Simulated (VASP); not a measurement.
VASP 6.6.1, PBE single-point calculation, MoSe$_{2}$ (strained database structure)

INCAR

```
GGA = PE
IBRION = -1
NSW = 0
LCHARG = .FALSE.
ISIF = 2
NELM = 120
EDIFF = 1E-7
NBANDS = 20
PREC = Accurate
SIGMA = 0.02
ISMEAR = -1
LREAL = .FALSE.
LASPH = .TRUE.
ENCUT = 520
LWAVE = .FALSE.
```

KPOINTS

```
KPOINTS created by Atomic Simulation Environment
0
Gamma
10 10 10
0 0 0
```

KPOINTS_OPT

```
special points
10
Reciprocal
0.0000000000 0.0000000000 0.0000000000 1
-0.5000000000 -0.5000000000 -0.5000000000 1
-0.5000000000 -0.1809127139 -0.8190872861 1
-0.1809127139 0.1809127139 -0.5000000000 1
0.0000000000 0.0000000000 -0.5000000000 1
0.0000000000 0.3404563569 -0.3404563569 1
-0.3404563569 0.0000000000 -0.6595436431 1
-0.5000000000 0.0000000000 -0.5000000000 1
-0.1628214425 0.1628214425 -0.5000000000 1
0.0000000000 0.1822920000 -0.1848960000 1
```

POSCAR

```
Mo Se
 1.0000000000000000
     1.6541558711047468    0.9550273374805929    6.8709194662976838
    -1.6541558711047468    0.9550273374805929    6.8709194662976838
     0.0000000000000000   -1.9100546749111853    6.8709194663046329
 Mo  Se
   1   2
Cartesian
  0.0000000000000001  0.0000000000333396 13.7443023957189023
 -0.0000000000000000  0.0000000000206985  8.5330208286943616
  0.0000000000000000  0.0000000000126457  5.2132324311724938
```

VASP ran with the recommended PBE PAW datasets (26 valence electrons in the cell).

Command

```
mpirun -np 1 vasp_std
```

From OUTCAR

```
k-points           NKPTS =    116   k-points in BZ     NKDIM =    116   number of bands    NBANDS=     20

   NELECT =      26.0000    total number of electrons

   dimension x,y,z NGX =    54 NGY =   54 NGZ =   54
   dimension x,y,z NGXF=   108 NGYF=  108 NGZF=  108

  energy-cutoff  :      520.00
  volume of cell :       65.13
      direct lattice vectors                 reciprocal lattice vectors
     1.654155871  0.955027337  6.870919466     0.302268975  0.174515074  0.048513643
    -1.654155871  0.955027337  6.870919466    -0.302268975  0.174515074  0.048513643
     0.000000000 -1.910054675  6.870919466     0.000000000 -0.349030148  0.048513643

 k-points in reciprocal lattice and weights: KPOINTS created by Atomic Simulation Env
   0.00000000  0.00000000  0.00000000       0.001
   0.10000000  0.00000000  0.00000000       0.006
   0.20000000  0.00000000  0.00000000       0.006
   0.30000000  0.00000000  0.00000000       0.006
   0.40000000  0.00000000  0.00000000       0.006
   0.50000000  0.00000000  0.00000000       0.003
   0.10000000  0.10000000  0.00000000       0.006
   0.20000000  0.10000000  0.00000000       0.012
   ...

 E-fermi :   5.8805

 k-point     1 :       0.0000    0.0000    0.0000
  band No.  band energies     occupation
      1     -55.5692      2.00000
      2     -29.7235      2.00000
      3     -29.5543      2.00000
      4     -29.5543      2.00000
      5      -9.0424      2.00000
      6      -7.8521      2.00000
      7      -0.5218      2.00000
      8       3.0820      2.00000
      9       3.0820      2.00000
     10       4.0676      2.00000
     11       4.0676      2.00000
     12       4.3719      2.00000
     13       4.6592      2.00000
     14       8.0870      0.00000
     15       8.0870      0.00000
     16       8.4072      0.00000
     17       8.4072      0.00000
     18      10.6698      0.00000
     19      13.1509      0.00000
     20      13.6378      0.00000

 k-point     2 :       0.1000    0.0000    0.0000
  band No.  band energies     occupation
      1     -55.5671      2.00000
      2     -29.7185      2.00000
      3     -29.5786      2.00000
      4     -29.5598      2.00000
      5      -8.9059      2.00000
      6      -7.7850      2.00000
      7      -0.3503      2.00000
      8       2.7391      2.00000
      9       3.2190      2.00000
     10       3.4058      2.00000
     11       3.8477      2.00000
     12       4.6144      2.00000
     13       4.7865      2.00000
     14       7.7635      0.00000
     15       7.8234      0.00000
     16       8.2033      0.00000
     17       8.2907      0.00000
     18      11.3806      0.00000
     19      13.3723      0.00000
     20      14.4059      0.00000

 k-point     3 :       0.2000    0.0000    0.0000
  band No.  band energies     occupation
      1     -55.5615      2.00000
      2     -29.7052      2.00000
      3     -29.6418      2.00000
      4     -29.5744      2.00000
      5      -8.5238      2.00000
      6      -7.5977      2.00000
      7       0.0828      2.00000
      8       1.9540      2.00000
      9       2.5163      2.00000
     10       3.3665      2.00000
     11       3.5917      2.00000
     12       4.4517      2.00000
     13       4.6109      2.00000
     14       6.9913      0.00000
     15       7.7777      0.00000
     16       7.8956      0.00000
     17       8.6773      0.00000
     18      12.1660      0.00000
     19      14.1414      0.00000
     20      14.3715      0.00000

 k-point     4 :       0.3000    0.0000    0.0000
  band No.  band energies     occupation
      1     -55.5545      2.00000
      2     -29.7190      2.00000
      3     -29.6888      2.00000
      4     -29.5923      2.00000
      5      -7.9853      2.00000
      6      -7.3382      2.00000
      7       0.3374      2.00000
      8       1.2776      2.00000
      9       1.6092      2.00000
     10       2.8875      2.00000
     11       3.9743      2.00000
     12       4.0760      2.00000
     13       4.2558      2.00000
     14       6.9162      0.00000
     15       7.3878      0.00000
     16       8.4463      0.00000
     17       8.9879      0.00000
     18      12.2804      0.00000
     19      12.9346      0.00000
     20      13.5271      0.00000

 k-point     5 :       0.4000    0.0000    0.0000
  band No.  band energies     occupation
      1     -55.5488      2.00000
      2     -29.7807      2.00000
      3     -29.6754      2.00000
      4     -29.6068      2.00000
      5      -7.4685      2.00000
      6      -7.0992      2.00000
      7      -0.1608      2.00000
      8       0.8123      2.00000
      9       1.3106      2.00000
     10       2.5578      2.00000
     11       3.6445      2.00000
     12       4.2906      2.00000
     13       4.4733      2.00000
     14       7.1923      0.00000
     15       7.2588      0.00000
     16       8.8862      0.00000
     17       9.1438      0.00000
     18      11.3043      0.00000
     19      12.2577      0.00000
     20      12.8192      0.00000

 k-point     6 :       0.5000    0.0000    0.0000
  band No.  band energies     occupation
      1     -55.5467      2.00000
      2     -29.8041      2.00000
      3     -29.6703      2.00000
      4     -29.6123      2.00000
      5      -7.2415      2.00000
      6      -7.0001      2.00000
      7      -0.4618      2.00000
      8       0.5341      2.00000
      9       1.3054      2.00000
     10       2.4419      2.00000
     11       3.5441      2.00000
     12       4.4771      2.00000
     13       4.6192      2.00000
     14       7.1556      0.00000
     15       7.4987      0.00000
     16       9.0029      0.00000
     17       9.1863      0.00000
     18      10.5322      0.00000
     19      12.2736      0.00000
     20      12.6241      0.00000

 k-point     7 :       0.1000    0.1000    0.0000
  band No.  band energies     occupation
      1     -55.5671      2.00000
      2     -29.7185      2.00000
      3     -29.5786      2.00000
      4     -29.5598      2.00000
      5      -8.9025      2.00000
      6      -7.7905      2.00000
      7      -0.3335      2.00000
      8       2.7412      2.00000
      9       3.2167      2.00000
     10       3.3826      2.00000
     11       3.8522      2.00000
     12       4.5223      2.00000
     13       4.8686      2.00000
     14       7.7499      0.00000
     15       7.8509      0.00000
     16       8.1744      0.00000
     17       8.3123      0.00000
     18      11.4068      0.00000
     19      13.3818      0.00000
     20      14.4232      0.00000

 k-point     8 :       0.2000    0.1000    0.0000
  band No.  band energies     occupation
      1     -55.5632      2.00000
      2     -29.7093      2.00000
      3     -29.6206      2.00000
      4     -29.5716      2.00000
      5      -8.6397      2.00000
      6      -7.6674      2.00000
      7      -0.0109      2.00000
      8       2.2016      2.00000
      9       2.8314      2.00000
     10       3.3017      2.00000
     11       3.4433      2.00000
     12       4.5275      2.00000
     13       4.8491      2.00000
     14       7.1692      0.00000
     15       7.6432      0.00000
     16       7.8354      0.00000
     17       8.6735      0.00000
     18      12.2191      0.00000
     19      13.8577      0.00000
     20      14.9313      0.00000

 k-point     9 :       0.3000    0.1000    0.0000
  band No.  band energies     occupation
      1     -55.5569      2.00000
      2     -29.6944      2.00000
      3     -29.6866      2.00000
      4     -29.5921      2.00000
      5      -8.1745      2.00000
      6      -7.4431      2.00000
      7       0.4053      2.00000
      8       1.5060      2.00000
      9       2.0375      2.00000
     10       2.7048      2.00000
     11       3.6751      2.00000
     12       4.3419      2.00000
     13       4.4994      2.00000
     14       6.8053      0.00000
     15       7.4759      0.00000
     16       7.8727      0.00000
     17       9.0724      0.00000
     18      12.7049      0.00000
     19      13.8561      0.00000
     20      14.4131      0.00000

 k-point    10 :       0.4000    0.1000    0.0000
  band No.  band energies     occupation
      1     -55.5506      2.00000
      2     -29.7515      2.00000
      3     -29.6796      2.00000
      4     -29.6128      2.00000
      5      -7.6364      2.00000
      6      -7.1845      2.00000
      7       0.2116      2.00000
      8       1.0734      2.00000
      9       1.3951      2.00000
     10       2.4433      2.00000
     11       3.6306      2.00000
     12       3.8936      2.00000
     13       4.5724      2.00000
     14       6.9262      0.00000
     15       7.3957      0.00000
     16       8.3043      0.00000
     17       9.2524      0.00000
     18      12.1269      0.00000
     19      12.7929      0.00000
     20      13.7159      0.00000

 ...

  Total        0.7078724      0.7078724      1.0141261      0.0000000      0.0000000      0.0000000
  in kB       17.4143488     17.4143488     24.9484867      0.0000000      0.0000000      0.0000000
  external PRESSURE =      19.9257281 kB  Pullay stress =       0.0000000 kB

 POSITION                                       TOTAL-FORCE (eV/Angst)
 -----------------------------------------------------------------------------------
      0.00000      0.00000     13.74430         0.000000     -0.000000     -0.000237
      0.00000      0.00000      8.53302         0.000000      0.000000      0.221463
      0.00000      0.00000      5.21323         0.000000     -0.000000     -0.221226
 -----------------------------------------------------------------------------------
    total drift:                               -0.000000     -0.000000      0.000250

  FREE ENERGIE OF THE ION-ELECTRON SYSTEM (eV)
  ---------------------------------------------------
  free  energy   TOTEN  =       -19.9751435790 eV

  energy  without entropy=      -19.9751435790  energy(sigma->0) =      -19.97514358
```

The gap between bands v and c is 1.13 eV, the least direct gap is 1.47 eV and the pressure is 2.0 GPa. The largest force is 0.22 eV/Å.

Band v is the last that the valence electrons fill when counted band by band, and c is the next.

The run took about 11 min on one core of a shared host (Intel Xeon Platinum 8488C) and held 0.46 GiB at most.
